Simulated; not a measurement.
## La: the effect of target pressure

Crystal: La.

```xyz
2
Lattice="3.7500 0.0000 0.0000 -1.8750 3.2476 0.0000 0.0000 0.0000 6.0700" Properties=species:S:1:pos:R:3 pbc="T T T"
La    1.8750    1.0825    4.5525
La    0.0000    2.1651    1.5175
```

This isn't the form of La at room conditions, which is double hcp.

Alike in all runs:

| Item | Value |
| --- | --- |
| Program | unnamed code |
| Task | relaxation of cell and atoms |
| Functional | PBEsol |
| Potentials or basis | built-in PAW |
| Cutoff | 420 eV (not typed: the program's choice for these potentials) |
| k mesh | 8 × 8 × 5 |
| Occupations | fermi-dirac, width 0.05 eV |
| Spin | no spin polarisation |

Each run relaxes the cell or the atoms first.

**Question.** One run gave: relaxed volume 22.72 Å³/atom. Which target pressure did it use?
A. 10 GPa
B. 30 GPa
C. 5 GPa
D. 20 GPa
E. 2 GPa

**Answer.** D.

```tsv
target pressure	relaxed volume (Å³/atom)
0 GPa	34.77
2 GPa	32.09
5 GPa	29.34
10 GPa	26.01
20 GPa	22.72
30 GPa	20.71
```

Caveats: the plane-wave basis is chosen anew once the cell has moved, so the energies of steps on either side of that aren't comparable; the PAW data sets come from PBE, with cores solved anew for the run's functional, which leaves a small shift of forces and pressure; the volume moved by over 15 % (some runs).

Runs at the PBE level aren't shown here.

Timing: 6 timed runs behind this (PBEsol cell relaxation; inputs of 2 atoms) needed 5.8 to 13 s of wall time each (median 9.9 s), on 2 threads of Arm Neoverse V1. Launch command: `dft run input.yaml --threads 2 --pin off --max-ram 5632MiB --backend cpu --events-out ev --progress --plain --runs-dir out`. The hosts were shared with other jobs. The program was a development build.
